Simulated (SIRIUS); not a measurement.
## TaSe2 under changes of volume

One of the cells (23.469 Å³/atom); the others are scaled copies at fixed shape and fractional positions:

```
Ta Se
1.0
     3.50985    0.00000    0.00000
    -1.75492    3.03962    0.00000
     0.00000    0.00000    6.59960
Ta Se
1 2
Cartesian
  0.0000 0.0000 0.0000
  0.0000 2.0264 1.6275
  1.7549 1.0132 4.9721
```

The cell is a database's computed one.

```yaml
Program: SIRIUS 7.12.0
Functional: PBEsol
Potentials_or_basis: PseudoDojo 0.4.1 PBEsol standard (scalar relativistic)
Cutoff: 1177 eV
Density_cutoff: 4707 eV
k_mesh: 9 × 9 × 4
Occupations: fermi-dirac, width 0.05 eV
Spin: no spin polarisation
```

| volume (Å³/atom) | energy over the lowest point (meV/atom) | pressure (GPa) | largest force (eV/Å) |
| --- | --- | --- | --- |
| 22.061 | 10.44 | 4.3 | 0.995 |
| 22.531 | ? | ? | ? |
| 23.000 | 0.00 | -0.5 | 0.324 |
| 23.469 | 4.56 | -2.5 | 0.025 |
| 23.939 | 14.79 | -4.4 | 0.252 |
| 24.408 | 30.11 | -6.0 | 0.508 |
| 24.878 | 50.00 | -7.5 | 0.745 |

**Question.** What does the run at 22.531 Å³/atom give?

**Answer.** Energy over the lowest point 1.72 meV/atom; pressure 1.8 GPa; largest force 0.646 eV/Å.

Worked out: A Birch-Murnaghan fit of order 3 (a polynomial in V^(-2/3)) to the other rows has its minimum at 22.89 Å³/atom with B0 = V·E''(V) = 107 GPa and B' = 4.2 at fixed shape and positions, which overstates the stiffness. It gives 1.71 meV/atom at 22.531 Å³/atom, against the run's 1.72, and -dE/dV = 1.7 GPa, against 1.8.

Energies are extrapolated to zero smearing.

Caveats: this functional lacks dispersion, which binds the layers, so the pressure and a relaxed spacing across them are unreliable.

Timing: 7 timed runs behind this (PBEsol single point; inputs of 3 atoms) needed 67 to 91 s of wall time each (median 77 s), on 4 threads of Intel Xeon 6975P-C (Granite Rapids). The hosts were shared with other jobs, which can slow a run.
